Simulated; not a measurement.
**Compressing FeNi**

These are results of DFT PBE, scalar-relativistic, plane waves, PAW, not measurements. Settings: 420 eV cutoff, 16×16×12 k-mesh, Gaussian smearing of 0.10 eV, collinear spin.

Reference structure (relaxed):

```
Fe Ni
1.0
     2.51407    0.00000    0.00000
     0.00000    2.51407    0.00000
     0.00000    0.00000    3.58012
Fe Ni
1 1
Direct
  0.00000 0.00000 0.00000
  0.50000 0.50000 0.50000
```

Cell and atoms are relaxed at each pressure within the symmetry of the start, at zero temperature, so transitions that lower the symmetry aren't seen. The k-mesh given is that at zero pressure and may differ at others. a, b and c are the lengths of the cell vectors above.

```tsv
P (GPa)	V (Å³/atom)	V/V0	a (Å)	b (Å)	c (Å)
-1	11.37	1.005	2.519	2.519	3.586
0	11.31	1.000	2.514	2.514	3.580
1	11.26	0.995	2.509	2.509	3.575
4	11.09	0.980	2.497	2.497	3.558
12	10.68	0.944	2.461	2.461	3.527
25	10.16	0.898	2.416	2.416	3.481
```

(1) What bulk modulus and pressure derivative fit these points?

(2) Which cell vector or vectors give way most up to 25 GPa?

Answers

(1) A third-order Birch–Murnaghan fit gives B0 = 185 GPa and B0' = 4.2.

(2) a and b: the changes are a -3.9 %, b -3.9 %, c -2.8 %.

Cost: 6 of the runs behind this (inputs of 2 atoms) took 92 s to 2.9 min of wall time each (median 2.3 min), on one thread (processor not recorded). Of these: PBE cell relaxation, 2.9 min. The program was a development build.
